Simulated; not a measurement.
What settings do to one calculation: Te started on a F site next to a F vacancy in cubic perovskite CsCaF3, 19 atoms, charge 0

unnamed code (PAW, plane waves), atoms fixed. The base input:

```yaml
crystal:
  lattice:
    - [8.988828, 0.000000, 0.000000]
    - [0.000000, 8.988828, 0.000000]
    - [0.000000, 0.000000, 4.494414]
  atoms:
    - { symbol: Cs, position: [0.001802, 0.004435, 0.993676] }
    - { symbol: Cs, position: [0.000066, 0.492693, 0.020095] }
    - { symbol: Cs, position: [0.496301, 0.003282, 0.993900] }
    - { symbol: Cs, position: [0.502397, 0.502794, 0.993839] }
    - { symbol: Ca, position: [0.248415, 0.251934, 0.503809] }
    - { symbol: Ca, position: [0.255387, 0.753720, 0.500353] }
    - { symbol: Ca, position: [0.744974, 0.252571, 0.501901] }
    - { symbol: Ca, position: [0.749959, 0.747557, 0.490007] }
    - { symbol: F, position: [0.247756, 0.757937, 0.994701] }
    - { symbol: F, position: [0.747993, 0.249518, 0.989837] }
    - { symbol: F, position: [0.751812, 0.750640, 0.997128] }
    - { symbol: F, position: [0.000183, 0.246441, 0.491339] }
    - { symbol: F, position: [0.003415, 0.755985, 0.503645] }
    - { symbol: F, position: [0.505555, 0.745517, 0.499910] }
    - { symbol: F, position: [0.241218, 0.995687, 0.493676] }
    - { symbol: F, position: [0.250229, 0.497891, 0.489105] }
    - { symbol: F, position: [0.753058, 0.996694, 0.494931] }
    - { symbol: F, position: [0.754139, 0.501809, 0.496836] }
    - { symbol: Te, position: [0.497553, 0.254359, 0.498531] }
kpoints:
  mp_grid: { grid: [2, 2, 2], shift: [0.5, 0.5, 0.5] }
hamiltonian:
  xc: pbesol
scf:
  occupations: { method: fermi_dirac, width: 0.01 }
output:
  forces: true
  eigenvalues: true
  stress: true
  populations: true
```

Command:

```sh
dft run in.yaml --threads 7 --pin off --max-ram 13300MiB --runs-dir r --events-out ev --progress --plain
```

It converged in 9 iterations and 3.5 s of wall time on 7 threads of a Neoverse-V2 processor, on a host shared with other runs; peak host memory 1.2 GiB; largest force component 10.95 eV/Å, pressure 10.93 GPa. The cutoff was the default, 420 eV. The base isn't a converged reference: it has few k points, and its atoms are unrelaxed, some of them close together. Each run below changes the keys shown and caps the iterations.

```
run                                                                            changed     ending  iterations  free energy less the base (meV per atom)  rms change of forces (eV/Å)  change of pressure (GPa)  wall time (s, shared host)
  1       dispersion rvv10, xc_grid 2 (2 is the default), max_iter 100, total_charge 6    refused           –                                         –                            –                         –                           –
  2                     accuracy high, max_iter 80, k points a 2×2×1 mesh centred on Γ  converged          13                                     190.2                        0.469                      2.33                     1.9 CPU
  3  accuracy low (cutoff and grids as in the base), dr2_threshold 1e-05, max_iter 100  converged           7                                       0.0                        0.000                      0.00                     2.6 CPU
  4                          xc_grid 2 (2 is the default), max_iter 80, total_charge 1  converged          43                                other zero                        0.436                      0.30                     7.5 CPU
  5                                          xc_grid 3 (2 is the default), max_iter 70  converged           9                                       0.0                        0.000                      0.00                     2.9 CPU
  6                                         width 0.1 eV, n_extra_bands 1, max_iter 80  converged           9                                       0.0                        0.000                      0.00                     2.4 CPU
  7                 xc_grid 3 (2 is the default), xc lda, mixing beta 1.0, max_iter 70  converged           9                                other zero                        0.049                     -3.12                     2.7 CPU
  8                                               initial_magnetization 1, max_iter 70  converged          14                                       0.0                        0.000                      0.00                     8.7 CPU
  9                                                          width 2.0 eV, max_iter 70  converged          12                                   -1321.3                        0.492                      7.54                     9.2 CPU
 10                                              mixing algorithm broyden, max_iter 60  converged           9                                       0.0                        0.000                      0.00                     2.8 CPU
```

«Other zero»: another functional, charge or dispersion term moves the zero of energy, so the difference says nothing of accuracy.

Question: Which changes leave the result alone, and which of the same physical model moves the forces most?

Answer: The forces move by under 0.002 eV/Å in runs 3, 5, 6, 8, 10. Run 9 (width 2.0 eV, max_iter 70) moves them most among the runs with the same functional, charge and dispersion term, by 0.492 eV/Å.

Question: Why did some runs give no result?

Answer: - run 1: inconsistent input (hamiltonian.dispersion, hamiltonian.xc): `dispersion: rvv10` has no transferable b for PBE exchange — Sabatini et al. (2013) fitted b=6.3 to rPW86, and the PBE refits of Peng & Perdew (2017) are task-dependent (b=6.6 S22 / b=10.0 layered). …
